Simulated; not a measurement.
# CoTe (P6_3/mmc): equation of state, part 2 of 2

The steps go on from the part before.

### Step 3. Single point, PBE, collinear spin, ferromagnetic start, 16.82 Å³/atom (volume scaled by 0.96)

input.yaml reads:

```yaml
crystal:
  lattice:
    - [3.8334783615, 0.0, 0.0]
    - [-1.9167391857, 3.3198896476, 0.0]
    - [0.0, 0.0, 5.287559151]
  atoms:
    - { symbol: Co, position: [0.0, 0.0, 0.0], spin: 2.0 }
    - { symbol: Co, position: [0.0, 0.0, 0.5], spin: 2.0 }
    - { symbol: Te, position: [0.3333333333, 0.6666666667, 0.25] }
    - { symbol: Te, position: [0.6666666667, 0.3333333333, 0.75] }
hamiltonian:
  xc: pbe
  pseudopotentials: { kind: paw }
magnetization:
  spin_polarized: true
kpoints:
  mp_grid: { grid: [8, 8, 5] }
scf:
  occupations: { method: fermi_dirac, width: 0.05 }
output:
  forces: true
  stress: true
  eigenvalues: true
  write_density: true
  write_potential: true
  elf: true
  volumetric_format: npy
```

Potentials or basis: built-in PAW.

Started as:

```console
> dft run input.yaml --threads 2 --pin off --max-ram 5120MiB --backend cpu --events-out ev --progress --plain --runs-dir out
```

It took 18 s on 2 threads of Arm Neoverse N1, shared host; peak memory 0.51 GiB.

Results (log left out):

| Property | Result |
| --- | --- |
| Free energy | -24212.3119 eV |
| Pressure | 5.4 GPa |
| Band gap on the k mesh | none (metal or under the smearing width) |
| Net moment | 0.00 μB per cell |
| Absolute moment | 0.00 μB per cell |

Caveat: the starting moments collapsed, and a magnetic state may lie lower; the starting moments weren't kept.

### Step 4. Single point, PBE, collinear spin, ferromagnetic start, 17.17 Å³/atom (volume scaled by 0.98)

input.yaml: that of step 3 with these lines changed.

```diff
@@ -2,5 +2,5 @@
   lattice:
-    - [3.8334783615, 0.0, 0.0]
-    - [-1.9167391857, 3.3198896476, 0.0]
-    - [0.0, 0.0, 5.287559151]
+    - [3.8599169787, 0.0, 0.0]
+    - [-1.9299584943, 3.3427861619, 0.0]
+    - [0.0, 0.0, 5.3240262286]
   atoms:
```

Potentials or basis: built-in PAW.

Started as:

```console
> dft run input.yaml --threads 2 --pin off --max-ram 5120MiB --backend cpu --events-out ev --progress --plain --runs-dir out
```

The program printed:

```text
Warning: RAYON_NUM_THREADS=2 ignored (pool sized by the plan → 2); use --threads N
Engine: dft, aarch64-unknown-linux-gnu
Pseudopotentials: kind: paw
Pseudopotential: Co, paw, valence charge 17, recommended cutoff 420 eV (normal), Co.paw
Pseudopotential: Te, paw, valence charge 16, recommended cutoff 420 eV (normal), Te.paw
Functional definition: PBE
  parameter kappa = 0.804
  parameter beta = 0.06672455060314922
  exchange = pbe_x(kappa = kappa, mu = beta*pi^2/3)
  correlation = pbe_c(beta = beta)
Crystal: 4 atoms, lattice volume = 68.695 Å³
[... 53 lines left out ...]
  E_hartree    = 4240.543373
  E_xc         = -567.860135
  E_vxc        = -620.814518  (∫ρ·V_xc dr)
  E_paw        = -12367.580205  (= ΣΔE_a)
  E_vpaw       = -1758.888385  (= ΣTr[D̂ρ^β])
  E_aug_tail   = -0.000167  (compensation charges beyond the density's cutoff)
  E_ewald      = -8533.464553
  E_smearing   = -0.033115  (= −TS)
  E_closure    = -0.000000  (closes the sum)
  Σ components = -24212.347263   (vs F -24212.347263, Δ=0.00e0)
--- Forces (eV/Å), atoms counted from 1 ---
  atom   1  Co     0.00000000     0.00000000     0.00000000
  atom   2  Co    -0.00000000     0.00000000    -0.00000000
  atom   3  Te    -0.00000000     0.00000000     0.00000000
  atom   4  Te     0.00000000    -0.00000000     0.00000000
  max |Σ_I F_I| component: 8.67e-19 eV/Å
--- Stress (GPa, compression-positive) ---
        3.495171       0.000000       0.000000
        0.000000       3.495171       0.000000
        0.000000       0.000000       1.073468
  P = ⅓ Tr σ = 2.6879 GPa (26.879 kbar)
--- Band table (eV; the first three rows and the last of 60) ---
  k-point 0 ↑: bands = ["-78.3991", "-78.3911", "-41.8225", "-41.7329", "-41.7169", "-41.7169", "-41.7081", "-41.7081", "-21.6385", "-21.6385", "-21.6299", "-21.6279", "-21.6149", "-21.6149", "-21.6130", "-21.6130", "-21.6118", "-21.6118", "1.4503", "4.7955", "8.8138", "11.7949", "11.7949", "13.4380", "14.0903", "14.0903", "14.5452", "14.5452", "15.3533", "15.3533", "15.4380", "15.4380", "16.6649", "17.5670", "18.4247", "18.4247", "18.6352", "21.0723", "21.6306", "21.6306", "24.0592", "24.0592"]
  k-point 1 ↑: bands = ["-78.3984", "-78.3919", "-41.8140", "-41.7415", "-41.7160", "-41.7160", "-41.7089", "-41.7089", "-21.6369", "-21.6369", "-21.6297", "-21.6281", "-21.6195", "-21.6195", "-21.6113", "-21.6113", "-21.6106", "-21.6106", "1.6439", "4.1751", "9.7116", "11.9446", "11.9446", "13.5087", "13.9135", "13.9135", "14.1832", "14.1832", "15.0982", "15.0982", "16.2508", "16.2508", "16.2770", "16.6153", "18.3197", "18.3197", "19.1088", "21.5089", "21.5525", "21.5525", "23.1685", "23.1685"]
  k-point 2 ↑: bands = ["-78.3964", "-78.3939", "-41.7916", "-41.7639", "-41.7138", "-41.7138", "-41.7111", "-41.7111", "-21.6324", "-21.6324", "-21.6292", "-21.6286", "-21.6261", "-21.6261", "-21.6102", "-21.6102", "-21.6096", "-21.6096", "2.2130", "3.1099", "11.5309", "12.3809", "12.3809", "13.0640", "13.0640", "13.1854", "14.4387", "14.4387", "14.7834", "14.7834", "15.3956", "15.5994", "17.2154", "17.2154", "17.9431", "17.9431", "20.1785", "21.4115", "21.5960", "21.5960", "22.1165", "22.1165"]
  k-point 29 ↓: bands = ["-78.3963", "-78.3938", "-41.7915", "-41.7639", "-41.7149", "-41.7145", "-41.7121", "-41.7118", "-21.6361", "-21.6354", "-21.6334", "-21.6235", "-21.6179", "-21.6179", "-21.6099", "-21.6091", "-21.6074", "-21.6063", "4.0705", "4.1904", "9.3299", "9.6669", "10.3099", "11.0691", "13.0194", "13.0631", "14.4388", "14.7504", "14.7709", "14.8872", "15.2051", "15.2629", "15.4941", "15.6784", "18.1680", "18.6613", "21.3354", "22.2537", "22.3138", "22.9192", "23.7809", "24.7994"]
```

rho_z.tsv:

```text
# z_ang	rho[e/angstrom^3]	rho_spin[e/angstrom^3]
# format = dft-planar-average/11
# lattice	3.859916980	0.000000003	0.000000000
# lattice	-1.929958492	3.342786160	0.000000000
# lattice	0.000000000	0.000000000	5.324026229
# sites	4
# site	27	0.000000000	0.000000000	0.000000000
# site	27	0.000000000	0.000000000	2.662013114
# site	52	-0.000000002	2.228524107	1.331006557
# site	52	1.929958489	1.114262055	3.993019671
0.000000	1.882664e0	-1.662335e-7
0.147890	1.612502e0	-1.406741e-7
0.295779	1.081667e0	-8.270467e-8
0.443669	6.791877e-1	-2.945503e-8
0.591558	4.989686e-1	1.204332e-9
0.739448	5.085032e-1	1.172930e-8
[... 28 lines left out ...]
5.028247	1.081667e0	-8.270467e-8
5.176137	1.612502e0	-1.406741e-7
```

Wall time 20 s (2 threads of Arm Neoverse N1, shared host); peak memory 0.51 GiB.

Results:

```
Free energy            : -24212.3473 eV
Pressure               : 2.7 GPa
Band gap on the k mesh : none (metal or under the smearing width)
Net moment             : 0.00 μB per cell
Absolute moment        : 0.00 μB per cell
```

Caveat: the starting moments collapsed, and a magnetic state may lie lower; the starting moments weren't kept.

### Step 5. Single point, PBE, collinear spin, ferromagnetic start, 17.52 Å³/atom

input.yaml: that of step 4 with these lines changed.

```diff
@@ -2,5 +2,5 @@
   lattice:
-    - [3.8599169787, 0.0, 0.0]
-    - [-1.9299584943, 3.3427861619, 0.0]
-    - [0.0, 0.0, 5.3240262286]
+    - [3.88599829, 0.0, 0.0]
+    - [-1.94299915, 3.36537324, 0.0]
+    - [0.0, 0.0, 5.36000047]
   atoms:
```

Started as:

```console
> dft run input.yaml --threads 2 --pin off --max-ram 5120MiB --backend cpu --events-out ev --progress --plain --runs-dir out
```

Wall time 22 s (2 threads of Arm Neoverse N1, shared host); peak memory 0.52 GiB.

The run converged. Its results:

```yaml
Free_energy: -24212.3598 eV
Pressure: 0.2 GPa
Band_gap_on_the_k_mesh: none (metal or under the smearing width)
Net_moment: 0.00 μB per cell
Absolute_moment: 0.00 μB per cell
```

Caveat: the starting moments collapsed, and a magnetic state may lie lower; the starting moments weren't kept.

### Step 6. Single point, PBE, collinear spin, ferromagnetic start, 17.87 Å³/atom (volume scaled by 1.02)

input.yaml: that of step 5 with these lines changed.

```diff
@@ -2,5 +2,5 @@
   lattice:
-    - [3.88599829, 0.0, 0.0]
-    - [-1.94299915, 3.36537324, 0.0]
-    - [0.0, 0.0, 5.36000047]
+    - [3.911734128, 0.0, 0.0]
+    - [-1.955867069, 3.3876611295, 0.0]
+    - [0.0, 0.0, 5.3954981964]
   atoms:
@@ -23,5 +23 @@
   eigenvalues: true
-  write_density: true
-  write_potential: true
-  elf: true
-  volumetric_format: npy
```

Potentials or basis: built-in PAW.

Started as:

```console
> dft run input.yaml --threads 2 --pin off --max-ram 5120MiB --backend cpu --events-out ev --progress --plain --runs-dir out
```

Wall time 18 s (2 threads of Arm Neoverse N1, shared host); peak memory 0.51 GiB.

It converged, with:

- Free energy: -24212.3522 eV
- Pressure: -1.9 GPa
- Band gap on the k mesh: none (metal or under the smearing width)
- Net moment: 0.23 μB per cell
- Absolute moment: 0.24 μB per cell
- Site moments: Co +0.11; Te +0.00 μB

Caveat: the starting moments weren't kept.

### Step 7. Single point, PBE, collinear spin, ferromagnetic start, 18.23 Å³/atom (volume scaled by 1.04)

input.yaml: that of step 6 with these lines changed.

```diff
@@ -2,5 +2,5 @@
   lattice:
-    - [3.911734128, 0.0, 0.0]
-    - [-1.955867069, 3.3876611295, 0.0]
-    - [0.0, 0.0, 5.3954981964]
+    - [3.9371357107, 0.0, 0.0]
+    - [-1.9685678604, 3.4096595455, 0.0]
+    - [0.0, 0.0, 5.4305348807]
   atoms:
```

Started as:

```console
> dft run input.yaml --threads 2 --pin off --max-ram 5120MiB --backend cpu --events-out ev --progress --plain --runs-dir out
```

It took 17 s on 2 threads of Arm Neoverse N1, shared host; peak memory 0.51 GiB.

It converged, with:

| Quantity | Value |
| --- | --- |
| Free energy | -24212.3271 eV |
| Pressure | -3.8 GPa |
| Band gap on the k mesh | none (metal or under the smearing width) |
| Net moment | 0.38 μB per cell |
| Absolute moment | 0.40 μB per cell |
| Site moments | Co +0.19; Te +0.00 μB |

Caveat: the starting moments weren't kept.

### Step 8. Single point, PBE, collinear spin, ferromagnetic start, 18.58 Å³/atom (volume scaled by 1.06)

input.yaml: that of step 7 with these lines changed.

```diff
@@ -2,5 +2,5 @@
   lattice:
-    - [3.9371357107, 0.0, 0.0]
-    - [-1.9685678604, 3.4096595455, 0.0]
-    - [0.0, 0.0, 5.4305348807]
+    - [3.9622136844, 0.0, 0.0]
+    - [-1.9811068473, 3.4313777077, 0.0]
+    - [0.0, 0.0, 5.4651252074]
   atoms:
@@ -23 +23,5 @@
   eigenvalues: true
+  write_density: true
+  write_potential: true
+  elf: true
+  volumetric_format: npy
```

Started as:

```console
> dft run input.yaml --threads 2 --pin off --max-ram 5120MiB --backend cpu --events-out ev --progress --plain --runs-dir out
```

Run time: 20 s. Hardware: 2 threads of Arm Neoverse N1, shared host; peak memory 0.52 GiB.

Results (log left out):

| Property | Result |
| --- | --- |
| Free energy | -24212.2864 eV |
| Pressure | -5.5 GPa |
| Band gap on the k mesh | none (metal or under the smearing width) |
| Net moment | 0.50 μB per cell |
| Absolute moment | 0.53 μB per cell |
| Site moments | Co +0.25; Te +0.00 μB |

### Step 9. Equation of state, PBE, collinear spin, ferromagnetic start

Potentials or basis: built-in PAW.

This step only gathers the single runs of the series.

What came out:

- Equilibrium volume: 17.56 Å³/atom
- Bulk modulus at fixed shape and positions: 113 GPa
- Pressure derivative of the bulk modulus: 5.3

Energy against volume, from the lowest point:
```csv
volume (Å³/atom),energy (meV/atom)
16.473,27.23
16.823,11.98
17.174,3.15
17.524,0.00
17.875,1.90
18.225,8.17
18.576,18.35
```

Caveat: the cell was scaled at fixed shape and fractional positions, which overstates the stiffness of a crystal with free parameters, most of all of layers and chains. Spin-orbit coupling is left out, which matters for the levels of Te.
